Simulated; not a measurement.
Computed with an electronic-structure code, DFT PBE, scalar-relativistic, plane waves, PAW. Settings: cutoff 420 eV, Γ-centred meshes spaced at most about 0.3 Å⁻¹, and about 0.25 Å⁻¹ or finer for metals (2π included), Gaussian smearing. No spin polarisation.

Temperature and zero-point effects are left out.

Two forms of PtI4 were relaxed alike.

A.

Space group Pbca (No. 61). a = 6.989 Å, b = 14.271 Å, c = 16.195 Å, α = 90.00°, β = 90.00°, γ = 90.00°
```tsv
atom	site	symmetry	x	y	z
Pt	8c	1	0.5907	0.6852	0.6894
I	8c	1	0.2232	0.4218	0.1857
I	8c	1	0.7564	0.4272	0.0739
I	8c	1	0.5904	0.2899	0.6951
I	8c	1	0.0605	0.2033	0.0690
```

B.

Space group P4/mnc (No. 128). a = 7.833 Å, b = 7.833 Å, c = 6.586 Å, α = 90.00°, β = 90.00°, γ = 90.00°
```
atom  site  symmetry       x       y       z
  Pt    2a     4/m..  0.5000  0.5000  0.5000
   I    8h       m..  0.8157  0.2813  0.0000
```

Question: Which is lower in energy, and by how much?

Answer: A is lower, by 112 meV/atom. A has space group Pbca (No. 61), 40.4 Å³/atom and a gap of 0.85 eV on its mesh; B has space group P4/mnc (No. 128), 40.4 Å³/atom and no gap. Counting I atoms around Pt (those within 1.25 times the shortest such distance or 1.15 times the sum of covalent radii), A has Pt 6 and B has Pt 4. In A, around Pt lie 6 I at 2.67–2.85 Å; around I on its first site lie 1 Pt at 2.67 Å and 1 Pt at 2.85 Å; I on its second site has 1 Pt at 2.69 Å; 2 more sites not described. In B, Pt has 4 I at 2.63 Å; I has 1 Pt at 2.63 Å. Origin: A, reached from a Materials Project cell; B, invented.

No dispersion correction is applied, so the spacing and binding between layers, chains or molecules are poorly described (Pbca), and this can change margins and order among such cells. These runs have no spin–orbit coupling, which can matter for I and Pt. Kohn–Sham gaps at this level usually fall short of measured ones. The missing spin–orbit coupling can work the other way here. Cells relaxed within their symmetry can be saddle points.
